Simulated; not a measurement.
Input file of a DFT run on SnS with the program:

```yaml
crystal:
  lattice:
    - [0.0, 2.9096346223, 2.9096346223]
    - [2.9096346223, 0.0, 2.9096346223]
    - [2.9096346223, 2.9096346223, 0.0]
  atoms:
    - { symbol: Sn, position: [0.5, 0.5, 0.5] }
    - { symbol: S, position: [0.0, 0.0, 0.0] }
basis:
  ecutwfc: 420
  ecutrho_ratio: 4
kpoints:
  mp_grid: { grid: [10, 10, 10] }
hamiltonian:
  xc: pbe
scf:
  occupations: { method: gaussian, width: 0.05 }
output:
  forces: true
  stress: true
  eigenvalues: true
```

Launched as:
```sh
dft run input.yaml --threads 2 --pin off --max-ram 2662MiB --backend cpu --events-out ev --progress --plain --runs-dir out
```

The chain of runs began from a cell as deposited in COD, expanded in volume.

**Question.** What will the run give?

**Answer.** Pressure 0.8 GPa, gap on the mesh 0.47 eV (PBE, scalar-relativistic).

Output, machine lines left out:

```
Pseudopotentials: kind: paw
Pseudopotential: Sn, paw, valence charge 14, recommended cutoff 420 eV (normal), Sn.paw
Pseudopotential: S, paw, valence charge 6, recommended cutoff 420 eV (normal), S.paw
Crystal: 2 atoms, lattice volume = 49.266 Å³
Basis set: ecut = 420 eV, 941 PW (Γ), exchange–correlation on 60×60×60 points (8 copies of the dense FFT grid, shifted against one another)
Bands: 14, of which v1, the nominal top of the filled ones, is band 10 counted from 1 (9 counted from 0)
Symmetry: 48 space group operations
Space group: Fm-3m (ITA 225), of the structure as read, at distance tolerance 3.7e-5 Å
k-points: 47 of 1000
Initial density: superposition of atomic densities (neutral atoms: chi_scale 0, normalization atom), corrected by the library's trained network
Initial wavefunctions: pseudopotential atomic-orbital guess
Functional: x = pbe(κ = 0.804, μ = 0.21951), c = pbe(β = 0.06672)
```

```
SCF iter   1: F=—  HF=-6927.097369 eV  |F-HF|=—  |Δ(HF+E_count)|=         —  Δρ=6.84e-4  dr2=2.66e-4
SCF iter   2: F=—  HF=-6927.096063 eV  |F-HF|=—  |Δ(HF+E_count)|=   1.31e-3  Δρ=4.69e-4  dr2=1.07e-4
SCF iter   3: F=—  HF=-6927.096071 eV  |F-HF|=—  |Δ(HF+E_count)|=   7.26e-6  Δρ=1.74e-4  dr2=1.61e-5
SCF iter   4: F=—  HF=-6927.096089 eV  |F-HF|=—  |Δ(HF+E_count)|=   1.85e-5  Δρ=5.64e-5  dr2=1.47e-6
SCF iter   5: F=-6927.096088 eV  HF=-6927.096088 eV  |F-HF|=1.07e-7  |Δ(HF+E_count)|=   8.78e-7  Δρ=1.30e-5  dr2=8.92e-8
SCF iter   6: F=-6927.096088 eV  HF=-6927.096088 eV  |F-HF|=3.17e-9  |Δ(HF+E_count)|=   5.38e-8  Δρ=2.35e-6  dr2=2.89e-9
```

```
SCF 1 converged in 6 iterations: F = -6927.096088 eV  dr2 = 2.89e-9
SCF converged after 6 iterations
Free energy (F): -6927.096088 eV
E sigma→0 (E₀):  -6927.096088 eV
Fermi energy:    8.784176 eV
--- Per-component energies (eV) ---
  E_band       = -103.202674
  E_kinetic    = 290.908012
  E_local      = -1064.036952  (includes V_loc(G=0)·N_el)
  E_nonlocal   = -4.407814
  E_hartree    = 605.828516
  E_xc         = -480.491377
  E_vxc        = -184.025469  (∫ρ·V_xc dr)
  E_paw        = -4732.353394  (= ΣΔE_a)
  E_vpaw       = -353.295098  (= ΣTr[D̂ρ^β])
  E_aug_tail   = 0.000001  (compensation charges beyond the density's cutoff)
  E_ewald      = -1542.543080
  E_smearing   =  0.000000  (= −TS)
--- Forces (eV/Å), atoms counted from 1 ---
  atom   1  Sn     0.00000000     0.00000000     0.00000000
  atom   2  S      0.00000000     0.00000000     0.00000000
--- Stress (GPa, compression-positive) ---
        0.844243       0.000000       0.000000
        0.000000       0.844243       0.000000
        0.000000       0.000000       0.844243
  P = ⅓ Tr σ = 0.8442 GPa (8.442 kbar)
```

Cost: 0.85 s on 2 threads of Arm Neoverse V2, on a shared host, peak memory 0.32 GiB.

For this crystal the k-mesh misses a band edge: under PBE at the relaxed cell a band path gives a gap of 0.17 eV where the mesh alone gives 0.46 eV, so gaps on the mesh are upper bounds.
